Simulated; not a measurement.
Input, command and steps of a relaxation.

```yaml
crystal:
  lattice:
    - [7.4620771295, 7.4620771295, 7.4620771295]
    - [-7.4620771295, 7.4620771295, -7.4620771295]
    - [-7.4620771295, -7.4620771295, 7.4620771295]
  atoms:
    - { symbol: K, position: [0.75, 0.0, 0.0] }
    - { symbol: K, position: [0.75, 0.75, 0.25] }
    - { symbol: K, position: [0.0, 0.75, 0.0] }
    - { symbol: K, position: [0.75, 0.5, 0.5] }
    - { symbol: K, position: [0.0, 0.5, 0.25] }
    - { symbol: K, position: [0.25, 0.5, 0.0] }
    - { symbol: K, position: [0.75, 0.25, 0.75] }
    - { symbol: K, position: [0.0, 0.25, 0.5] }
    - { symbol: K, position: [0.25, 0.25, 0.25] }
    - { symbol: K, position: [0.5, 0.25, 0.0] }
    - { symbol: K, position: [0.0, 0.0, 0.75] }
    - { symbol: K, position: [0.25, 0.0, 0.5] }
    - { symbol: K, position: [0.5, 0.0, 0.25] }
    - { symbol: K, position: [0.25, 0.75, 0.75] }
    - { symbol: K, position: [0.5, 0.75, 0.5] }
    - { symbol: K, position: [0.5, 0.5, 0.75] }
    - { symbol: K, position: [0.25, 0.0, 0.0] }
    - { symbol: K, position: [0.25, 0.75, 0.25] }
    - { symbol: K, position: [0.5, 0.75, 0.0] }
    - { symbol: K, position: [0.25, 0.5, 0.5] }
    - { symbol: K, position: [0.5, 0.5, 0.25] }
    - { symbol: K, position: [0.75, 0.5, 0.0] }
    - { symbol: K, position: [0.25, 0.25, 0.75] }
    - { symbol: K, position: [0.5, 0.25, 0.5] }
    - { symbol: K, position: [0.75, 0.25, 0.25] }
    - { symbol: K, position: [0.0, 0.25, 0.0] }
    - { symbol: K, position: [0.5, 0.0, 0.75] }
    - { symbol: K, position: [0.75, 0.0, 0.5] }
    - { symbol: K, position: [0.0, 0.0, 0.25] }
    - { symbol: K, position: [0.75, 0.75, 0.75] }
    - { symbol: K, position: [0.0, 0.75, 0.5] }
    - { symbol: K, position: [0.0, 0.5, 0.75] }
    - { symbol: S, position: [0.5, 0.75, 0.75] }
    - { symbol: S, position: [0.5, 0.5, 0.0] }
    - { symbol: S, position: [0.75, 0.5, 0.75] }
    - { symbol: S, position: [0.5, 0.25, 0.25] }
    - { symbol: S, position: [0.75, 0.25, 0.0] }
    - { symbol: S, position: [0.0, 0.25, 0.75] }
    - { symbol: S, position: [0.5, 0.0, 0.5] }
    - { symbol: S, position: [0.75, 0.0, 0.25] }
    - { symbol: S, position: [0.0, 0.0, 0.0] }
    - { symbol: S, position: [0.25, 0.0, 0.75] }
    - { symbol: S, position: [0.75, 0.75, 0.5] }
    - { symbol: S, position: [0.0, 0.75, 0.25] }
    - { symbol: S, position: [0.25, 0.75, 0.0] }
    - { symbol: S, position: [0.0, 0.5, 0.5] }
    - { symbol: S, position: [0.25, 0.5, 0.25] }
    - { symbol: S, position: [0.25, 0.25, 0.5] }
    - { symbol: O, position: [0.5, 0.0, 0.0] }
  host:
    lattice:
      - [0.0, 3.7310385647, 3.7310385647]
      - [3.7310385647, 0.0, 3.7310385647]
      - [3.7310385647, 3.7310385647, 0.0]
    atoms:
      - { symbol: K, position: [0.75, 0.75, 0.75] }
      - { symbol: K, position: [0.25, 0.25, 0.25] }
      - { symbol: S, position: [0.0, 0.0, 0.0] }
basis:
  ecutwfc: 420
  xc_grid: 2
kpoints:
  mp_grid: { grid: [2, 2, 2], shift: [0.5, 0.5, 0.5] }
hamiltonian:
  xc: pbe
scf:
  occupations: { method: gaussian, width: 0.01 }
output:
  forces: true
  stress: false
  eigenvalues: true
  charged_corrections:
    defect_position: [0.5, 0.0, 0.0]
    epsilon: [[6.3831, 0.0, 0.0], [0.0, 6.3831, 0.0], [0.0, 0.0, 6.3831]]
  write_density: true
  write_potential: true
  elf: true
  volumetric_format: npy
relax:
  adjacent_minimum: "off"
  f_tol: 0.025
  max_steps: 45
```

```bash
dft run input.yaml --threads 4 --pin off --max-ram 6144MiB --backend cpu --events-out ev --progress --plain --runs-dir out
```

Theory: DFT PBE, scalar-relativistic, plane waves, PAW.

The cell holds a point defect: O interstitial, neutral.

Of 4 frames 3 are shown, positions in Å and forces in eV/Å; the SCF threshold varies from step to step.

```xyz
49
Lattice="7.4621 7.4621 7.4621 -7.4621 7.4621 -7.4621 -7.4621 -7.4621 7.4621" Properties=species:S:1:pos:R:3:forces:R:3 pbc="T T T" step=1 free_energy_over_end_meV_per_atom=11.14
K     5.5966    5.5966    5.5966   -0.2559   -0.2559   -0.2559
K    -1.8655    9.3276    1.8655    0.0109   -0.0109   -0.0123
K    -5.5966    5.5966   -5.5966   -0.0109    0.0123   -0.0109
K    -1.8655    5.5966    5.5966    0.0123    0.0109    0.0109
K    -5.5966    1.8655   -1.8655   -0.0109   -0.0123    0.0109
K    -1.8655    5.5966   -1.8655    0.0109    0.0123    0.0109
K    -1.8655    1.8655    9.3276    0.0109   -0.0123   -0.0109
K    -5.5966   -1.8655    1.8655   -0.0109    0.0109   -0.0123
K    -1.8655    1.8655    1.8655    0.0123   -0.0109   -0.0109
K     1.8655    5.5966    1.8655    0.2559   -0.2559    0.2559
K    -5.5966   -5.5966    5.5966   -0.0109   -0.0109    0.0123
K    -1.8655   -1.8655    5.5966    0.0109    0.0109    0.0123
K     1.8655    1.8655    5.5966    0.2559    0.2559   -0.2559
K    -9.3276    1.8655    1.8655   -0.2559    0.2559    0.2559
K    -5.5966    5.5966    1.8655   -0.0123    0.0109   -0.0109
K    -5.5966    1.8655    5.5966   -0.0123   -0.0109    0.0109
K     1.8655    1.8655    1.8655    0.2559    0.2559    0.2559
K    -5.5966    5.5966   -1.8655   -0.0109    0.0123    0.0109
K    -1.8655    9.3276   -1.8655   -0.2559    0.2559   -0.2559
K    -5.5966    1.8655    1.8655   -0.0123   -0.0109   -0.0109
K    -1.8655    5.5966    1.8655    0.0123    0.0109   -0.0109
K     1.8655    9.3276    1.8655   -0.0109   -0.0123   -0.0109
K    -5.5966   -1.8655    5.5966   -0.0109    0.0109    0.0123
K    -1.8655    1.8655    5.5966    0.0123   -0.0109    0.0109
K     1.8655    5.5966    5.5966    0.2559   -0.2559   -0.2559
K    -1.8655    1.8655   -1.8655    0.0109   -0.0123    0.0109
K    -1.8655   -1.8655    9.3276   -0.2559   -0.2559    0.2559
K     1.8655    1.8655    9.3276   -0.0109   -0.0109   -0.0123
K    -1.8655   -1.8655    1.8655    0.0109    0.0109   -0.0123
K    -5.5966    5.5966    5.5966   -0.0123    0.0109    0.0109
K    -9.3276    1.8655   -1.8655    0.0109   -0.0109    0.0123
K    -9.3276   -1.8655    1.8655    0.0109    0.0123   -0.0109
S    -7.4621    3.7310    3.7310    0.3547    0.0000    0.0000
S     0.0000    7.4621    0.0000    0.0000    0.0000    0.0000
S    -3.7310    3.7310    7.4621    0.0000    0.0000    0.0000
S     0.0000    3.7310    3.7310   -0.3547    0.0000    0.0000
S     3.7310    7.4621    3.7310    0.0000    0.3547    0.0000
S    -7.4621   -3.7310    3.7310    0.0000    0.0000    0.0000
S     0.0000    0.0000    7.4621    0.0000    0.0000    0.0000
S     3.7310    3.7310    7.4621    0.0000    0.0000    0.3547
S     0.0000    0.0000    0.0000    0.0000    0.0000    0.0000
S    -3.7310   -3.7310    7.4621    0.0000    0.0000   -0.3547
S    -3.7310    7.4621    3.7310    0.0000    0.0000    0.0000
S    -7.4621    3.7310   -3.7310    0.0000    0.0000    0.0000
S    -3.7310    7.4621   -3.7310    0.0000   -0.3547    0.0000
S    -7.4621    0.0000    0.0000    0.0000    0.0000    0.0000
S    -3.7310    3.7310    0.0000    0.0000    0.0000    0.0000
S    -3.7310    0.0000    3.7310    0.0000    0.0000    0.0000
O     3.7310    3.7310    3.7310    0.0000    0.0000    0.0000
49
Lattice="7.4621 7.4621 7.4621 -7.4621 7.4621 -7.4621 -7.4621 -7.4621 7.4621" Properties=species:S:1:pos:R:3:forces:R:3 pbc="T T T" step=2 free_energy_over_end_meV_per_atom=1.51
K     5.5153    5.5153    5.5153   -0.1040   -0.1040   -0.1040
K    -1.8532    9.3152    1.8660    0.0124   -0.0124    0.0196
K    -5.6089    5.5960   -5.6089   -0.0124   -0.0196   -0.0124
K    -1.8660    5.6089    5.6089   -0.0196    0.0124    0.0124
K    -5.6089    1.8660   -1.8532   -0.0124    0.0196    0.0124
K    -1.8532    5.5960   -1.8532    0.0124   -0.0196    0.0124
K    -1.8532    1.8660    9.3152    0.0124    0.0196   -0.0124
K    -5.6089   -1.8532    1.8660   -0.0124    0.0124    0.0196
K    -1.8660    1.8532    1.8532   -0.0196   -0.0124   -0.0124
K     1.9467    5.5153    1.9467    0.1040   -0.1040    0.1040
K    -5.6089   -5.6089    5.5960   -0.0124   -0.0124   -0.0196
K    -1.8532   -1.8532    5.5960    0.0124    0.0124   -0.0196
K     1.9467    1.9467    5.5153    0.1040    0.1040   -0.1040
K    -9.4088    1.9467    1.9467   -0.1040    0.1040    0.1040
K    -5.5960    5.6089    1.8532    0.0196    0.0124   -0.0124
K    -5.5960    1.8532    5.6089    0.0196   -0.0124    0.0124
K     1.9467    1.9467    1.9467    0.1040    0.1040    0.1040
K    -5.6089    5.5960   -1.8532   -0.0124   -0.0196    0.0124
K    -1.9467    9.4088   -1.9467   -0.1040    0.1040   -0.1040
K    -5.5960    1.8532    1.8532    0.0196   -0.0124   -0.0124
K    -1.8660    5.6089    1.8532   -0.0196    0.0124   -0.0124
K     1.8532    9.3281    1.8532   -0.0124    0.0196   -0.0124
K    -5.6089   -1.8532    5.5960   -0.0124    0.0124   -0.0196
K    -1.8660    1.8532    5.6089   -0.0196   -0.0124    0.0124
K     1.9467    5.5153    5.5153    0.1040   -0.1040   -0.1040
K    -1.8532    1.8660   -1.8532    0.0124    0.0196    0.0124
K    -1.9467   -1.9467    9.4088   -0.1040   -0.1040    0.1040
K     1.8532    1.8532    9.3281   -0.0124   -0.0124    0.0196
K    -1.8532   -1.8532    1.8660    0.0124    0.0124    0.0196
K    -5.5960    5.6089    5.6089    0.0196    0.0124    0.0124
K    -9.3152    1.8532   -1.8660    0.0124   -0.0124   -0.0196
K    -9.3152   -1.8660    1.8532    0.0124   -0.0196   -0.0124
S    -7.3342    3.7310    3.7310   -0.0407    0.0000    0.0000
S     0.0000    7.4621    0.0000    0.0000    0.0000    0.0000
S    -3.7310    3.7310    7.4621    0.0000    0.0000    0.0000
S    -0.1279    3.7310    3.7310    0.0407    0.0000    0.0000
S     3.7310    7.5899    3.7310    0.0000   -0.0407    0.0000
S    -7.4621   -3.7310    3.7310    0.0000    0.0000    0.0000
S     0.0000    0.0000    7.4621    0.0000    0.0000    0.0000
S     3.7310    3.7310    7.5899    0.0000    0.0000   -0.0407
S     0.0000    0.0000    0.0000    0.0000    0.0000    0.0000
S    -3.7310   -3.7310    7.3342    0.0000    0.0000    0.0407
S    -3.7310    7.4621    3.7310    0.0000    0.0000    0.0000
S    -7.4621    3.7310   -3.7310    0.0000    0.0000    0.0000
S    -3.7310    7.3342   -3.7310    0.0000    0.0407    0.0000
S    -7.4621    0.0000    0.0000    0.0000    0.0000    0.0000
S    -3.7310    3.7310    0.0000    0.0000    0.0000    0.0000
S    -3.7310    0.0000    3.7310    0.0000    0.0000    0.0000
O     3.7310    3.7310    3.7310    0.0000    0.0000    0.0000
49
Lattice="7.4621 7.4621 7.4621 -7.4621 7.4621 -7.4621 -7.4621 -7.4621 7.4621" Properties=species:S:1:pos:R:3:forces:R:3 pbc="T T T" step=4 free_energy_over_end_meV_per_atom=0.00
K     5.4651    5.4651    5.4651   -0.0160   -0.0160   -0.0160
K    -1.8495    9.3116    1.8697    0.0048   -0.0048   -0.0083
K    -5.6126    5.5924   -5.6126   -0.0048    0.0083   -0.0048
K    -1.8697    5.6126    5.6126    0.0083    0.0048    0.0048
K    -5.6126    1.8697   -1.8495   -0.0048   -0.0083    0.0048
K    -1.8495    5.5924   -1.8495    0.0048    0.0083    0.0048
K    -1.8495    1.8697    9.3116    0.0048   -0.0083   -0.0048
K    -5.6126   -1.8495    1.8697   -0.0048    0.0048   -0.0083
K    -1.8697    1.8495    1.8495    0.0083   -0.0048   -0.0048
K     1.9969    5.4651    1.9969    0.0160   -0.0160    0.0160
K    -5.6126   -5.6126    5.5924   -0.0048   -0.0048    0.0083
K    -1.8495   -1.8495    5.5924    0.0048    0.0048    0.0083
K     1.9969    1.9969    5.4651    0.0160    0.0160   -0.0160
K    -9.4590    1.9969    1.9969   -0.0160    0.0160    0.0160
K    -5.5924    5.6126    1.8495   -0.0083    0.0048   -0.0048
K    -5.5924    1.8495    5.6126   -0.0083   -0.0048    0.0048
K     1.9969    1.9969    1.9969    0.0160    0.0160    0.0160
K    -5.6126    5.5924   -1.8495   -0.0048    0.0083    0.0048
K    -1.9969    9.4590   -1.9969   -0.0160    0.0160   -0.0160
K    -5.5924    1.8495    1.8495   -0.0083   -0.0048   -0.0048
K    -1.8697    5.6126    1.8495    0.0083    0.0048   -0.0048
K     1.8495    9.3318    1.8495   -0.0048   -0.0083   -0.0048
K    -5.6126   -1.8495    5.5924   -0.0048    0.0048    0.0083
K    -1.8697    1.8495    5.6126    0.0083   -0.0048    0.0048
K     1.9969    5.4651    5.4651    0.0160   -0.0160   -0.0160
K    -1.8495    1.8697   -1.8495    0.0048   -0.0083    0.0048
K    -1.9969   -1.9969    9.4590   -0.0160   -0.0160    0.0160
K     1.8495    1.8495    9.3318   -0.0048   -0.0048   -0.0083
K    -1.8495   -1.8495    1.8697    0.0048    0.0048   -0.0083
K    -5.5924    5.6126    5.6126   -0.0083    0.0048    0.0048
K    -9.3116    1.8495   -1.8697    0.0048   -0.0048    0.0083
K    -9.3116   -1.8697    1.8495    0.0048    0.0083   -0.0048
S    -7.3331    3.7310    3.7310   -0.0217    0.0000    0.0000
S     0.0000    7.4621    0.0000    0.0000    0.0000    0.0000
S    -3.7310    3.7310    7.4621    0.0000    0.0000    0.0000
S    -0.1290    3.7310    3.7310    0.0217    0.0000    0.0000
S     3.7310    7.5910    3.7310    0.0000   -0.0217    0.0000
S    -7.4621   -3.7310    3.7310    0.0000    0.0000    0.0000
S     0.0000    0.0000    7.4621    0.0000    0.0000    0.0000
S     3.7310    3.7310    7.5910    0.0000    0.0000   -0.0217
S     0.0000    0.0000    0.0000    0.0000    0.0000    0.0000
S    -3.7310   -3.7310    7.3331    0.0000    0.0000    0.0217
S    -3.7310    7.4621    3.7310    0.0000    0.0000    0.0000
S    -7.4621    3.7310   -3.7310    0.0000    0.0000    0.0000
S    -3.7310    7.3331   -3.7310    0.0000    0.0217    0.0000
S    -7.4621    0.0000    0.0000    0.0000    0.0000    0.0000
S    -3.7310    3.7310    0.0000    0.0000    0.0000    0.0000
S    -3.7310    0.0000    3.7310    0.0000    0.0000    0.0000
O     3.7310    3.7310    3.7310    0.0000    0.0000    0.0000
```

Time: 2.3 min on 4 threads of Arm Neoverse V1, on a shared host, peak memory 3.9 GiB.